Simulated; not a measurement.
Calculated electric field gradients for Ge₃N₄

The cell is an entry of the Crystallography Open Database (COD), atoms as given.

Space group I-43d (No. 220); a = 6.8652 Å.

| site | Wyckoff | site symmetry | x | y | z |
| --- | --- | --- | --- | --- | --- |
| Ge | 12b | -4.. | 0.3750 | 0.5000 | 0.7500 |
| N | 16c | .3. | 0.2776 | 0.2776 | 0.2776 |

One atom of each set is listed; the run and its k-mesh use a cell of 14 atoms with edges of 5.95, 5.95, 5.95 Å.

The numbers come from a DFT calculation (PBE, plane waves and PAW, scalar-relativistic, 420 eV cutoff, Γ-centred 6×6×6 k-points, Fermi–Dirac smearing 0.02 eV).

C_Q = eQV_zz/h, which is 24.18 MHz for Q = 1 b and V_zz = 10²¹ V/m²; η = (V_xx − V_yy)/V_zz.

⁷³Ge: I = 9/2, Q = -196.0 mb; 14N: I = 1, Q = 20.44 mb. Nuclear quadrupole moments: year-2017 set (Pyykkö).

```
site  atoms     first shell  V_zz (10²¹ V/m²)     η  C_Q (MHz)
  Ge      6   4 N at 1.86 Å              0.11  0.00     -0.499
   N      8  3 Ge at 1.86 Å             -8.73  0.00      -4.31
```

An axis of threefold or higher order runs through Ge and N, so V_zz lies along it and η is zero.

Hardware: 1 thread of Intel Xeon Platinum 8375C CPU @ 2.90GHz (Ice Lake) (x86_64; 48 cores open to the job, memory cap 2.5 GiB, no GPU), a shared host with a load of 0.6 a core. Wall time 19 s, CPU time 19 s, peak memory 0.52 GiB.
